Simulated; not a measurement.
¹⁷O fingerprints of the forms of ZrO₂

Level of theory: DFT, PBE, plane waves and PAW, scalar-relativistic, 420 eV cutoff. Q(¹⁷O) = -25.58 mb, I = 5/2. The cells come from the Materials Project (computed, not necessarily observed phases), with the atoms as given or relaxed (PBE, cell held). Calculated pressures reach 4 GPa in size in them. Spin–orbit coupling is left out.

Q: A calculated ¹⁷O parameter set reads: |C_Q| = 0.724 MHz, η = 0.93 (share 50 %); |C_Q| = 0.908 MHz, η = 0.18 (share 50 %). Which structure does it belong to?
A. Pbca, 24 atoms in the cell run; O sites: (1) 3 Zr at 2.06–2.15 Å. (2) 4 Zr at 2.19–2.23 Å.
B. P2_1/c, 12 atoms in the cell run; O sites: (1) 3 Zr at 2.05–2.17 Å. (2) 4 Zr at 2.16–2.26 Å.
C. Pca2_1, 12 atoms in the cell run; O sites: (1) 4 Zr at 2.13–2.27 Å. (2) 3 Zr at 2.04–2.16 Å; also 1 Zr at 3.25 Å.

A: A. ZrO2 in Pbca gives |C_Q| = 0.724 MHz, η = 0.93 (share 50 %); |C_Q| = 0.908 MHz, η = 0.18 (share 50 %); there O has 3 Zr at 2.06–2.15 Å or 4 Zr at 2.19–2.23 Å. ZrO2 in Pca2_1 gives |C_Q| = 1.23 MHz, η = 0.14 (share 50 %); |C_Q| = 1.53 MHz, η = 0.61 (share 50 %); there O has 4 Zr at 2.13–2.27 Å or 3 Zr at 2.04–2.16 Å; also 1 Zr at 3.25 Å. ZrO2 in P2_1/c gives |C_Q| = 0.685 MHz, η = 0.74 (share 50 %); |C_Q| = 0.686 MHz, η = 0.68 (share 50 %); there O has 4 Zr at 2.16–2.26 Å or 3 Zr at 2.05–2.17 Å.

Timing: 3 timed runs behind this (inputs of 12 to 24 atoms) took 21 to 56 s of wall time each, on one thread of AMD EPYC 9R45 (Zen 5) or Arm Neoverse V1. Launch command of the longest: `dft run input.yaml --threads 1 --pin off --max-ram 3072MiB --backend cpu --events-out ev --progress --plain --runs-dir out`. The hosts were shared, and the program was a development build.
